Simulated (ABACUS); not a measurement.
# HgI2 (Cmc2_1) in ABACUS: a series of runs, part 2 of 2

ABACUS 3.10.1. Earlier steps stand in the parts before.

**3. Equation of state, LDA, 38.30 Å³/atom (volume scaled by 0.94)**

The input, run_abacus.py:

```python
"""ABACUS run from a structure file: ASE reads it, the script writes STRU, KPT and INPUT."""
import re
import subprocess
import spglib
from ase import Atoms
from ase.io import read
from ase.units import Bohr

atoms = read("HgI2.cif")
cell, frac, numbers = spglib.standardize_cell((atoms.cell[:], atoms.get_scaled_positions(), atoms.numbers), to_primitive=True, symprec=1e-4)
atoms = Atoms(numbers=numbers, cell=cell, scaled_positions=frac, pbc=True)  # the primitive cell
atoms = atoms[(-atoms.numbers).argsort(kind="stable")]  # ABACUS lists atoms element by element
pseudo = {'Hg': 'Hg.upf', 'I': 'I.upf'}
orbital = {}
magmoms = None
kmesh = [6, 6, 2]
params = {
    'suffix': 'HgI2',
    'calculation': 'scf',
    'basis_type': 'pw',
    'pseudo_dir': './',
    'symmetry': 1,
    'dft_functional': 'pz',
    'ecutwfc': 71,
    'pseudo_rcut': 7,
    'nspin': 1,
    'nbands': 41,
    'ks_solver': 'dav',
    'smearing_method': 'fd',
    'smearing_sigma': 0.00367493,
    'scf_thr': 1e-08,
    'scf_nmax': 100,
    'mixing_type': 'broyden',
    'mixing_beta': 0.7,
    'cal_force': 1,
    'cal_stress': 1,
    'kpar': 4,
}

symbols = atoms.get_chemical_symbols()
elements = list(dict.fromkeys(symbols))
lines = ["ATOMIC_SPECIES"] + [f"{e} {atoms.get_masses()[symbols.index(e)]:.4f} {pseudo[e]}" for e in elements]
if orbital:
    lines += ["", "NUMERICAL_ORBITAL"] + [orbital[e] for e in elements]
lines += ["", "LATTICE_CONSTANT", f"{1 / Bohr:.10f}", "", "LATTICE_VECTORS"]
lines += [" ".join(f"{x:.10f}" for x in v) for v in atoms.cell]
lines += ["", "ATOMIC_POSITIONS", "Direct"]
for e in elements:
    lines += ["", e, "0.0", str(symbols.count(e))]
    for i, p in enumerate(atoms.get_scaled_positions(wrap=False)):
        if symbols[i] == e:
            mag = "" if magmoms is None else " mag " + " ".join(str(x) for x in (magmoms[i] if isinstance(magmoms[i], list) else [magmoms[i]]))
            lines.append(" ".join(f"{x:.10f}" for x in p) + " 1 1 1" + mag)
open("STRU", "w").write("\n".join(lines) + "\n")
open("KPT", "w").write("K_POINTS\n0\nGamma\n%d %d %d 0 0 0\n" % tuple(kmesh))
open("INPUT", "w").write("INPUT_PARAMETERS\n" + "".join(f"{k:<20s}{v}\n" for k, v in params.items()))

done = subprocess.run(['mpirun', '-np', '4', 'abacus'])
if done.returncode:
    raise SystemExit(done.returncode)
log = open("OUT.HgI2/running_scf.log").read()
print("final energy (eV):", re.findall(r"FINAL_ETOT_IS (\S+)", log))
```

The input, HgI2.cif:

```cif
data_HgI2
_cell_length_a 4.63696880
_cell_length_b 7.25706777
_cell_length_c 13.65836911
_cell_angle_alpha 90.00000000
_cell_angle_beta 90.00000000
_cell_angle_gamma 90.00000000
_space_group_name_H-M_alt 'Cmc2_1'
_space_group_name_Hall 'C 2c -2'
_space_group_IT_number 36
loop_
_space_group_symop_operation_xyz
'x,y,z'
'-x,-y,z+1/2'
'-x,y,z'
'x,-y,z+1/2'
'x+1/2,y+1/2,z'
'-x+1/2,-y+1/2,z+1/2'
'-x+1/2,y+1/2,z'
'x+1/2,-y+1/2,z+1/2'
loop_
_atom_site_label
_atom_site_type_symbol
_atom_site_symmetry_multiplicity
_atom_site_Wyckoff_symbol
_atom_site_fract_x
_atom_site_fract_y
_atom_site_fract_z
_atom_site_occupancy
Hg1 Hg 4 a 0.5000000000 0.8414000000 0.4961000000 1
I1 I 4 a 0.5000000000 0.0931000000 0.6289000000 1
I2 I 4 a 0.5000000000 0.5894000000 0.3632000000 1
```

Potentials or basis: PseudoDojo NC SR 0.4.1 LDA standard, plane waves.

The run is started by

```console
$ OMP_NUM_THREADS=1 python run_abacus.py > log
```

The run converged. Its results:

```
Free energy            : -10490.7861 eV
Pressure               : 0.5 GPa
Largest force          : 0.511 eV/Å
Band gap on the k mesh : 1.92 eV, indirect (least direct gap 2.17 eV)
```

Caveat: spin-orbit coupling is left out, which moves the levels of the heavy elements.

**4. Equation of state, LDA, 39.12 Å³/atom (volume scaled by 0.96)**

run_abacus.py is that of step 3.

Edit HgI2.cif of step 3 so:

```diff
@@ -1,5 +1,5 @@
 data_HgI2
-_cell_length_a 4.63696880
-_cell_length_b 7.25706777
-_cell_length_c 13.65836911
+_cell_length_a 4.66962459
+_cell_length_b 7.30817556
+_cell_length_c 13.75455798
 _cell_angle_alpha 90.00000000
```

The run is started by

```console
$ OMP_NUM_THREADS=1 python run_abacus.py > log
```

It converged, with:

```yaml
Free_energy: -10490.7903 eV
Pressure: -0.2 GPa
Largest_force: 0.313 eV/Å
Band_gap_on_the_k_mesh: 1.91 eV, indirect (least direct gap 2.15 eV)
```

Caveat: spin-orbit coupling is left out, which moves the levels of the heavy elements.

**5. Equation of state, LDA, 39.93 Å³/atom (volume scaled by 0.98)**

run_abacus.py is that of step 4.

Edit HgI2.cif of step 4 so:

```diff
@@ -1,5 +1,5 @@
 data_HgI2
-_cell_length_a 4.66962459
-_cell_length_b 7.30817556
-_cell_length_c 13.75455798
+_cell_length_a 4.70182992
+_cell_length_b 7.35857837
+_cell_length_c 13.84942000
 _cell_angle_alpha 90.00000000
```

The run is started by

```console
$ OMP_NUM_THREADS=1 python run_abacus.py > log
```

It converged, with:

```
Free energy            : -10490.7739 eV
Pressure               : -0.9 GPa
Largest force          : 0.149 eV/Å
Band gap on the k mesh : 1.90 eV, indirect (least direct gap 2.12 eV)
```

Caveat: spin-orbit coupling is left out, which moves the levels of the heavy elements.

**6. Equation of state, LDA, 40.75 Å³/atom**

run_abacus.py is that of step 5.

Edit HgI2.cif of step 5 so:

```diff
@@ -1,5 +1,5 @@
 data_HgI2
-_cell_length_a 4.70182992
-_cell_length_b 7.35857837
-_cell_length_c 13.84942000
+_cell_length_a 4.73360000
+_cell_length_b 7.40830000
+_cell_length_c 13.94300000
 _cell_angle_alpha 90.00000000
```

Potentials or basis: PseudoDojo NC SR 0.4.1 LDA standard, plane waves.

The run is started by

```console
$ OMP_NUM_THREADS=1 python run_abacus.py > log
```

The run converged. Its results:

* Free energy: -10490.7396 eV
* Pressure: -1.4 GPa
* Largest force: 0.117 eV/Å
* Band gap on the k mesh: 1.88 eV, indirect (least direct gap 2.08 eV)

Caveat: spin-orbit coupling is left out, which moves the levels of the heavy elements.

**7. Equation of state, LDA, 41.56 Å³/atom (volume scaled by 1.02)**

run_abacus.py is that of step 6.

Edit HgI2.cif of step 6 so:

```diff
@@ -1,5 +1,5 @@
 data_HgI2
-_cell_length_a 4.73360000
-_cell_length_b 7.40830000
-_cell_length_c 13.94300000
+_cell_length_a 4.76494926
+_cell_length_b 7.45736302
+_cell_length_c 14.03534044
 _cell_angle_alpha 90.00000000
```

The run is started by

```console
$ OMP_NUM_THREADS=1 python run_abacus.py > log
```

The run converged. Its results:

```yaml
Free_energy: -10490.6895 eV
Pressure: -1.9 GPa
Largest_force: 0.260 eV/Å
Band_gap_on_the_k_mesh: 1.86 eV, indirect (least direct gap 2.02 eV)
```

Caveat: spin-orbit coupling is left out, which moves the levels of the heavy elements.

**8. Equation of state, LDA, 42.38 Å³/atom (volume scaled by 1.04)**

run_abacus.py is that of step 7.

Edit HgI2.cif of step 7 so:

```diff
@@ -1,5 +1,5 @@
 data_HgI2
-_cell_length_a 4.76494926
-_cell_length_b 7.45736302
-_cell_length_c 14.03534044
+_cell_length_a 4.79589135
+_cell_length_b 7.50578881
+_cell_length_c 14.12648157
 _cell_angle_alpha 90.00000000
```

The run is started by

```console
$ OMP_NUM_THREADS=1 python run_abacus.py > log
```

Results (log left out):

* Free energy: -10490.6256 eV
* Pressure: -2.3 GPa
* Largest force: 0.400 eV/Å
* Band gap on the k mesh: 1.85 eV, indirect (least direct gap 1.96 eV)

Caveat: spin-orbit coupling is left out, which moves the levels of the heavy elements.

**9. Equation of state, LDA, 43.19 Å³/atom (volume scaled by 1.06)**

run_abacus.py is that of step 8.

Edit HgI2.cif of step 8 so:

```diff
@@ -1,5 +1,5 @@
 data_HgI2
-_cell_length_a 4.79589135
-_cell_length_b 7.50578881
-_cell_length_c 14.12648157
+_cell_length_a 4.82643926
+_cell_length_b 7.55359767
+_cell_length_c 14.21646158
 _cell_angle_alpha 90.00000000
```

Potentials or basis: PseudoDojo NC SR 0.4.1 LDA standard, plane waves.

The run is started by

```console
$ OMP_NUM_THREADS=1 python run_abacus.py > log
```

The run converged. Its results:

| Property | Result |
| --- | --- |
| Free energy | -10490.5496 eV |
| Pressure | -2.7 GPa |
| Largest force | 0.528 eV/Å |
| Band gap on the k mesh | 1.83 eV, indirect (least direct gap 1.91 eV) |

Caveat: spin-orbit coupling is left out, which moves the levels of the heavy elements.

**10. Equation of state, LDA**

No new run: the results of the series are fitted here.

Results:

* Equilibrium volume: 38.86 Å³/atom
* Bulk modulus at fixed shape and positions: 33 GPa
* Pressure derivative of the bulk modulus: 5.3

Energy against volume, from the lowest point:
```csv
volume (Å³/atom),energy (meV/atom)
38.301,0.70
39.116,0.00
39.931,2.72
40.746,8.44
41.561,16.80
42.376,27.45
43.191,40.11
```

Caveat: the cell was scaled at fixed shape and fractional positions, which overstates the stiffness of a crystal with free parameters, most of all of layers and chains.
